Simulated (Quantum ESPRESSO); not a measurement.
**LaSb under changes of volume**

One of the cells (34.170 Å³/atom); the others are scaled copies at fixed shape and fractional positions:

```
La Sb
1.0
     0.00000    3.24500    3.24500
     3.24500    0.00000    3.24500
     3.24500    3.24500    0.00000
La Sb
1 1
Cartesian
  0.0000 0.0000 0.0000
  3.2450 3.2450 3.2450
```

* Program: Quantum ESPRESSO 7.5
* Functional: PBEsol
* Potentials or basis: GBRV 1.5 PBEsol
* Cutoff: 612 eV
* Density cutoff: 4898 eV
* k mesh: 7 × 7 × 7
* Occupations: fermi-dirac, width 0.05 eV
* Spin: no spin polarisation

```tsv
volume (Å³/atom)	energy over the lowest point (meV/atom)	pressure (GPa)
32.120	?	?
32.803	3.61	1.4
33.487	0.00	0.1
34.170	1.55	-1.0
34.853	7.73	-2.1
35.537	18.05	-3.0
36.220	32.11	-3.8
```

Q: What does the run at 32.120 Å³/atom give?

A: Energy over the lowest point 12.93 meV/atom; pressure 2.8 GPa.

Worked out: A Birch-Murnaghan fit of order 3 (a polynomial in V^(-2/3)) to the other rows has its minimum at 33.61 Å³/atom with B0 = V·E''(V) = 58 GPa and B' = 4.3. It gives 12.95 meV/atom at 32.120 Å³/atom, against the run's 12.93, and -dE/dV = 2.9 GPa, against 2.8.

Energies are extrapolated to zero smearing.

Time and hardware: 7 timed runs behind this (PBEsol single point; inputs of 2 atoms) needed 16 to 18 s of wall time each (median 18 s), on 2 MPI ranks of Intel Xeon 6975P-C (Granite Rapids). Launch command: `OMP_NUM_THREADS=1 mpirun -n 2 pw.x -nk 2 -in pw.in > pw.out`. The hosts were shared with other jobs, which can slow a run.
